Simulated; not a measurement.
**Cu2S: the effect of exact exchange**

The system is Cu2S.

```
Cu S
1.0
     0.00000    2.77648    2.77648
     2.77648    0.00000    2.77648
     2.77648    2.77648    0.00000
Cu S
2 1
Direct
  0.25000 0.25000 0.25000
  0.75000 0.75000 0.75000
  0.00000 0.00000 0.00000
```

The cell comes from a database or a generator and needn't be the stable form of this composition.

Alike in all runs:

* Program: an electronic-structure code
* Task: single point
* Functional: HSE06 form with a typed share of exact exchange
* Potentials or basis: built-in PAW
* Cutoff: 420 eV (not typed: the program's choice for these potentials)
* k mesh: 4 × 4 × 4
* Occupations: fermi-dirac, width 0.05 eV
* Spin: no spin polarisation

| exact exchange | gap on the mesh (eV) | pressure (GPa) |
| --- | --- | --- |
| 0.25 | 0.38 | 2.0 |
| 0.3 | ? | ? |
| 0.4 | 1.25 | 2.7 |
| 0.5 | 1.84 | 3.1 |

**Question.** What does the run with exact exchange 0.3 give?

**Answer.** gap on the mesh 0.67 eV; pressure 2.2 GPa.

Worked out: A straight line through the other rows of the gap on the mesh, of slope 5.84 eV per unit of exact exchange, gives 0.67 eV, against the run's 0.67. A straight line through the other rows of the pressure, of slope 4.42 GPa per unit of exact exchange, gives 2.2 GPa, against the run's 2.2.

Caveats: all runs use coarse meshes; the PAW data sets come from PBE, with cores solved anew for the run's functional, which leaves a small shift of forces and pressure; the thresholds are loose for stress.

Cost: 4 timed runs behind this (inputs of 3 atoms) took 6.6 to 7.1 s of wall time each, on 2 threads of Intel Xeon 6975P-C (Granite Rapids). Launch command: `dft run input.yaml --threads 2 --pin off --max-ram 5632MiB --backend cpu --events-out ev --progress --plain --runs-dir out`. The hosts were shared, so the times are rough. The program was a development build.
